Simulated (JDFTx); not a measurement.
# NbB2 (P6/mmm) in JDFTx: equation of state

How stiff is NbB2 in PBE, and what volume does it want? The cell is scaled to several volumes.

Everything below comes from runs of JDFTx 1.7.0 (patched build). Logs are shortened: lines on timing, memory, paths and dates and some standing lists are left out, and cuts for length are marked. The log counts tension as positive stress, the text compression.

## (1) The structure

It takes space group P6/mmm (No. 191, hexagonal). Conventional cell: a = 3.086 Å, b = 3.086 Å, c = 3.306 Å, α = 90.00°, β = 90.00°, γ = 120.00°. Nb (site symmetry 6/mmm) is surrounded by 12 B at 2.43 Å. B (site symmetry -6m2) has 3 B at 1.78 Å as nearest neighbours.

## (2) Equation of state, PBE, 8.54 Å³/atom (volume scaled by 0.94)

NbB2.in

```
lattice \
    5.7126472365    -2.8563236182     0.0000000000 \
    0.0000000000     4.9472976297     0.0000000000 \
    0.0000000000     0.0000000000     6.1199001179
coords-type Lattice
ion Nb     0.0000000000     0.0000000000     0.0000000000 1
ion B      0.6666666667     0.3333333333     0.5000000000 1
ion B      0.3333333333     0.6666666667     0.5000000000 1

ion-species pseudo/Nb.upf
ion-species pseudo/B.upf
elec-cutoff 41
elec-ex-corr gga-PBE
kpoint-folding 10 10 8
elec-smearing Fermi 0.0018374661
elec-n-bands 15
electronic-SCF nIterations 100 energyDiffThreshold 1e-08
electronic-minimize nIterations 30 energyDiffThreshold 1e-7
forces-output-coords Cartesian

dump-name run.$VAR
dump End Ecomponents EigStats BandEigs Kpoints Forces Stress ElecDensity Dtot KEdensity
```

Potentials or basis: PseudoDojo-SR-PBE-0.5-standard.

Started as:

```sh
jdftx -c 1 -i NbB2.in -o NbB2.out
```

What it wrote:

```text
*************** JDFTx 1.7.0 (patched build) ***************

Input parsed successfully to the following command list (including defaults):
[... the input with its defaults ...]

---------- Setting up symmetries ----------

Found 24 point-group symmetries of the bravais lattice
Found 24 space-group symmetries with basis
Applied RMS atom displacement 2.69297e-10 bohrs to make symmetries exact.

---------- Initializing the Grid ----------
R =
[      5.71265     -2.85632            0  ]
[            0       4.9473            0  ]
[            0            0       6.1199  ]
unit cell volume = 172.962
G =
[    1.09987   0.635012         -0  ]
[          0    1.27002          0  ]
[          0         -0    1.02668  ]
Minimum fftbox size, Smin = [  36  36  36  ]
Chosen fftbox size, S = [  36  36  36  ]

---------- Exchange Correlation functional ----------
Initalized PBE GGA exchange.
Initalized PBE GGA correlation.

---------- Setting up pseudopotentials ----------
Width of ionic core gaussian charges (only for fluid interactions / plotting) set to 0

Reading pseudopotential file 'pseudo/Nb.upf':
  'Nb' pseudopotential, 'PBE' functional
  Generated using ONCVPSP code by D. R. Hamann
  13 valence electrons, 4 orbitals, 6 projectors, 1001 radial grid points, with lMax = 2
    4S    l: 0   occupation:  2.0   eigenvalue: -2.145937
    4P    l: 1   occupation:  6.0   eigenvalue: -1.268628
    4D    l: 2   occupation:  4.0   eigenvalue: -0.111731
    5S    l: 0   occupation:  1.0   eigenvalue: -0.146340
  Core radius for overlap checks: 1.37 bohrs.

Reading pseudopotential file 'pseudo/B.upf':
  'B' pseudopotential, 'PBE' functional
  Generated using ONCVPSP code by D. R. Hamann
  3 valence electrons, 2 orbitals, 4 projectors, 1001 radial grid points, with lMax = 1
    2S    l: 0   occupation:  2.0   eigenvalue: -0.347027
    2P    l: 1   occupation:  1.0   eigenvalue: -0.132548
  Core radius for overlap checks: 1.18 bohrs.

Initialized 2 species with 3 total atoms.

Folded 1 k-points by 10x10x8 to 800 k-points.

---------- Setting up k-points, bands, fillings ----------
Reduced to 70 k-points under symmetry.
Computing the number of bands and number of electrons
Calculating initial fillings.
nElectrons:  19.000000   nBands: 15   nStates: 70

----- Setting up reduced wavefunction bases (one per k-point) -----
average nbasis = 2168.966 , ideal nbasis = 2168.800

---------- Setting up ewald sum ----------
Optimum gaussian width for ewald sums = 1.850858 bohr.
Real space sum over 1089 unit cells with max indices [  5  5  4  ]
Reciprocal space sum over 2197 terms with max indices [  6  6  6  ]

---------- Allocating electronic variables ----------
Initializing wave functions:  linear combination of atomic orbitals
Nb pseudo-atom occupations:   s ( 2 2 )  p ( 6 )  d ( 3 )
B pseudo-atom occupations:   s ( 2 )  p ( 1 )
	FillingsUpdate:  mu: +0.741259766  nElectrons: 19.000000
LCAOMinimize: Iter:   0  F: -63.1265177399992155  |grad|_K:  1.586e-03  alpha:  1.000e+00
	FillingsUpdate:  mu: +0.755630617  nElectrons: 19.000000
LCAOMinimize: Iter:   1  F: -63.1382975610862189  |grad|_K:  2.080e-04  alpha:  3.238e-01  linmin: -2.630e-01  cgtest:  8.352e-01
LCAOMinimize: Encountered beta<0, resetting CG.
[... 5 lines of inner loops ...]
LCAOMinimize: Iter:   4  F: -63.1385987204336203  |grad|_K:  3.493e-07  alpha:  7.835e-01  linmin: -7.573e-03  cgtest:  3.565e-02
	FillingsUpdate:  mu: +0.757042373  nElectrons: 19.000000
LCAOMinimize: Iter:   5  F: -63.1385987218647813  |grad|_K:  3.036e-08  alpha:  9.272e-01  linmin: -1.343e-03  cgtest:  3.896e-03
LCAOMinimize: Converged (|Delta F|<1.000000e-06 for 2 iters).

-------- Electronic minimization -----------
Will mix electronic density at each iteration.
	FillingsUpdate:  mu: +0.757042373  nElectrons: 19.000000
	FillingsUpdate:  mu: +0.742923079  nElectrons: 19.000000
SCF: Cycle:  0   F: -63.211997460928863   dF: -7.340e-02   |Residual|: 3.150e-02   |deigs|: 2.453e-02
	FillingsUpdate:  mu: +0.740105438  nElectrons: 19.000000
SCF: Cycle:  1   F: -63.213860471750323   dF: -1.863e-03   |Residual|: 1.490e-02   |deigs|: 5.603e-03
	FillingsUpdate:  mu: +0.739635568  nElectrons: 19.000000
SCF: Cycle:  2   F: -63.213940089717262   dF: -7.962e-05   |Residual|: 5.835e-03   |deigs|: 1.230e-03
	FillingsUpdate:  mu: +0.739426053  nElectrons: 19.000000
SCF: Cycle:  3   F: -63.213949859117683   dF: -9.769e-06   |Residual|: 4.447e-04   |deigs|: 6.474e-04
	FillingsUpdate:  mu: +0.739439512  nElectrons: 19.000000
SCF: Cycle:  4   F: -63.213950750100246   dF: -8.910e-07   |Residual|: 9.390e-05   |deigs|: 1.863e-04
	FillingsUpdate:  mu: +0.739438620  nElectrons: 19.000000
SCF: Cycle:  5   F: -63.213951079018088   dF: -3.289e-07   |Residual|: 4.750e-05   |deigs|: 1.710e-04
	FillingsUpdate:  mu: +0.739438013  nElectrons: 19.000000
SCF: Cycle:  6   F: -63.213951169434111   dF: -9.042e-08   |Residual|: 1.862e-05   |deigs|: 1.488e-04
	FillingsUpdate:  mu: +0.739438034  nElectrons: 19.000000
SCF: Cycle:  7   F: -63.213951203760196   dF: -3.433e-08   |Residual|: 8.207e-06   |deigs|: 1.942e-04
	FillingsUpdate:  mu: +0.739437732  nElectrons: 19.000000
SCF: Cycle:  8   F: -63.213951213063432   dF: -9.303e-09   |Residual|: 2.143e-06   |deigs|: 1.237e-04
	FillingsUpdate:  mu: +0.739437615  nElectrons: 19.000000
SCF: Cycle:  9   F: -63.213951217167242   dF: -4.104e-09   |Residual|: 1.364e-06   |deigs|: 1.097e-04
SCF: Converged (|Delta E|<1.000000e-08 for 2 iters).

Setting wave functions to eigenvectors of Hamiltonian

# Stress tensor in Cartesian coordinates [Eh/a0^3]:
[ -0.000989444            0            0  ]
[            0 -0.000989444            0  ]
[            0            0 -0.000904292  ]

# Ionic positions in lattice coordinates:
ion Nb   0.000000000000000   0.000000000000000   0.000000000000000 1
ion B   0.666666666666667   0.333333333333333   0.500000000000000 1
ion B   0.333333333333333   0.666666666666667   0.500000000000000 1

# Forces in Cartesian coordinates:
force Nb  -0.000000000000000  -0.000000000000000   0.000000000000000 1
force B   0.000000000000000   0.000000000000000  -0.000000000000000 1
force B  -0.000000000000000  -0.000000000000000  -0.000000000000000 1

# Energy components:
   Eewald =      -58.5013543504315621
       EH =        7.4403135827020161
     Eloc =      -31.9780074762802755
      Enl =        7.8194899244982485
      Exc =      -15.7216206339295539
 Exc_core =        5.0272109744322888
       KE =       22.7003623382353013
-------------------------------------
     Etot =      -63.2136056407735296
       TS =        0.0003455763937141
-------------------------------------
        F =      -63.2139512171672422

IonicMinimize: Iter:   0  F: -63.213951217167242  |grad|_K:        nan
IonicMinimize: None of the convergence criteria satisfied after 0 iterations.

#--- Lowdin population analysis ---
# oxidation-state Nb +0.586
# oxidation-state B -0.273 -0.273

Dumping 'run.eigStats' ...
	eMin: -1.305837 at state 0 ( [ +0.000000 +0.000000 +0.000000 ] spin 0 )
	HOMO: +0.739287 at state 38 ( [ +0.100000 +0.200000 +0.375000 ] spin 0 )
	mu  : +0.739438
	LUMO: +0.742320 at state 3 ( [ +0.000000 +0.000000 +0.375000 ] spin 0 )
	eMax: +1.134660 at state 65 ( [ +0.300000 +0.300000 +0.000000 ] spin 0 )
	HOMO-LUMO gap: +0.003033
	Optical gap  : +0.006595 at state 3 ( [ +0.000000 +0.000000 +0.375000 ] spin 0 )
Done!
```

Run time: 66 s. Hardware: 1 thread of Arm Neoverse V2, shared host; peak memory 0.15 GiB.

Results:

```yaml
Free_energy: -1720.1392 eV
Pressure: 28.3 GPa
Band_gap_on_the_k_mesh: none (metal or under the smearing width)
Loewdin_charges: Nb +0.59; B -0.27 e
```

## (3) Equation of state, PBE, 8.73 Å³/atom (volume scaled by 0.96)

Edit NbB2.in of step 2 so:

```diff
@@ -1,5 +1,5 @@
 lattice \
-    5.7126472365    -2.8563236182     0.0000000000 \
-    0.0000000000     4.9472976297     0.0000000000 \
-    0.0000000000     0.0000000000     6.1199001179
+    5.7528784722    -2.8764392361     0.0000000000 \
+    0.0000000000     4.9821389018     0.0000000000 \
+    0.0000000000     0.0000000000     6.1629994261
 coords-type Lattice
@@ -21,2 +21,2 @@
 dump-name run.$VAR
-dump End Ecomponents EigStats BandEigs Kpoints Forces Stress ElecDensity Dtot KEdensity
+dump End Ecomponents EigStats BandEigs Kpoints Forces Stress
```

Potentials or basis: PseudoDojo-SR-PBE-0.5-standard.

Started as:

```sh
jdftx -c 1 -i NbB2.in -o NbB2.out
```

Run time: 64 s. Hardware: 1 thread of Arm Neoverse V2, shared host; peak memory 0.16 GiB.

It converged, with:

```yaml
Free_energy: -1720.2218 eV
Pressure: 20.3 GPa
Band_gap_on_the_k_mesh: none (metal or under the smearing width)
Loewdin_charges: Nb +0.59; B -0.28 e
```

## (4) Equation of state, PBE, 8.91 Å³/atom (volume scaled by 0.98)

Edit NbB2.in of step 3 so:

```diff
@@ -1,5 +1,5 @@
 lattice \
-    5.7528784722    -2.8764392361     0.0000000000 \
-    0.0000000000     4.9821389018     0.0000000000 \
-    0.0000000000     0.0000000000     6.1629994261
+    5.7925547498    -2.8962773750     0.0000000000 \
+    0.0000000000     5.0164995663     0.0000000000 \
+    0.0000000000     0.0000000000     6.2055042136
 coords-type Lattice
```

Started as:

```sh
jdftx -c 1 -i NbB2.in -o NbB2.out
```

Run time: 68 s. Hardware: 1 thread of Arm Neoverse V2, shared host; peak memory 0.16 GiB.

It converged, with:

```yaml
Free_energy: -1720.2783 eV
Pressure: 13.0 GPa
Band_gap_on_the_k_mesh: none (metal or under the smearing width)
Loewdin_charges: Nb +0.60; B -0.28 e
```

## (5) Equation of state, PBE, 9.09 Å³/atom

Edit NbB2.in of step 4 so:

```diff
@@ -1,5 +1,5 @@
 lattice \
-    5.7925547498    -2.8962773750     0.0000000000 \
-    0.0000000000     5.0164995663     0.0000000000 \
-    0.0000000000     0.0000000000     6.2055042136
+    5.8316948206    -2.9158474103     0.0000000000 \
+    0.0000000000     5.0503958618     0.0000000000 \
+    0.0000000000     0.0000000000     6.2474345680
 coords-type Lattice
```

Started as:

```sh
jdftx -c 1 -i NbB2.in -o NbB2.out
```

Run time: 73 s. Hardware: 1 thread of Arm Neoverse V2, shared host; peak memory 0.16 GiB.

The run converged. Its results:

```
Free energy            : -1720.3113 eV
Pressure               : 6.4 GPa
Band gap on the k mesh : none (metal or under the smearing width)
Loewdin charges        : Nb +0.61; B -0.29 e
```

## (6) Equation of state, PBE, 9.27 Å³/atom (volume scaled by 1.02)

Edit NbB2.in of step 5 so:

```diff
@@ -1,5 +1,5 @@
 lattice \
-    5.8316948206    -2.9158474103     0.0000000000 \
-    0.0000000000     5.0503958618     0.0000000000 \
-    0.0000000000     0.0000000000     6.2474345680
+    5.8703164416    -2.9351582209     0.0000000000 \
+    0.0000000000     5.0838431667     0.0000000000 \
+    0.0000000000     0.0000000000     6.2888095126
 coords-type Lattice
```

Potentials or basis: PseudoDojo-SR-PBE-0.5-standard.

Started as:

```sh
jdftx -c 1 -i NbB2.in -o NbB2.out
```

Run time: 73 s. Hardware: 1 thread of Arm Neoverse V2, shared host; peak memory 0.16 GiB.

It converged, with:

```yaml
Free_energy: -1720.3230 eV
Pressure: 0.5 GPa
Band_gap_on_the_k_mesh: none (metal or under the smearing width)
Loewdin_charges: Nb +0.62; B -0.29 e
```

## (7) Equation of state, PBE, 9.45 Å³/atom (volume scaled by 1.04)

Edit NbB2.in of step 6 so:

```diff
@@ -1,5 +1,5 @@
 lattice \
-    5.8703164416    -2.9351582209     0.0000000000 \
-    0.0000000000     5.0838431667     0.0000000000 \
-    0.0000000000     0.0000000000     6.2888095126
+    5.9084364477    -2.9542182239     0.0000000000 \
+    0.0000000000     5.1168560603     0.0000000000 \
+    0.0000000000     0.0000000000     6.3296470823
 coords-type Lattice
```

Started as:

```sh
jdftx -c 1 -i NbB2.in -o NbB2.out
```

Wall time 73 s (1 thread of Arm Neoverse V2, shared host); peak memory 0.17 GiB.

The run converged. Its results:

```
Free energy            : -1720.3153 eV
Pressure               : -4.9 GPa
Band gap on the k mesh : none (metal or under the smearing width)
Loewdin charges        : Nb +0.62; B -0.29 e
```

## (8) Equation of state, PBE, 9.63 Å³/atom (volume scaled by 1.06)

Edit NbB2.in of step 7 so:

```diff
@@ -1,5 +1,5 @@
 lattice \
-    5.9084364477    -2.9542182239     0.0000000000 \
-    0.0000000000     5.1168560603     0.0000000000 \
-    0.0000000000     0.0000000000     6.3296470823
+    5.9460708155    -2.9730354078     0.0000000000 \
+    0.0000000000     5.1494483790     0.0000000000 \
+    0.0000000000     0.0000000000     6.3699643927
 coords-type Lattice
```

Started as:

```sh
jdftx -c 1 -i NbB2.in -o NbB2.out
```

Wall time 76 s (1 thread of Arm Neoverse V2, shared host); peak memory 0.17 GiB.

It converged, with:

| Quantity | Value |
| --- | --- |
| Free energy | -1720.2901 eV |
| Pressure | -9.9 GPa |
| Band gap on the k mesh | none (metal or under the smearing width) |
| Loewdin charges | Nb +0.63; B -0.30 e |

## (9) Equation of state, PBE

Potentials or basis: PseudoDojo-SR-PBE-0.5-standard.

This step only gathers the single runs of the series.

What came out:

| Item | Value |
| --- | --- |
| Equilibrium volume | 9.29 Å³/atom |
| Bulk modulus at fixed shape and positions | 288 GPa |
| Pressure derivative of the bulk modulus | 4.0 |

Energy against volume, from the lowest point:
```
volume (Å³/atom)  energy (meV/atom)
           8.543              61.25
           8.725              33.74
           8.907              14.90
           9.089               3.89
           9.271               0.00
           9.452               2.56
           9.634              10.95
```

Caveat: the cell was scaled at fixed shape and fractional positions, which overstates the stiffness of a crystal with free parameters, most of all of layers and chains.
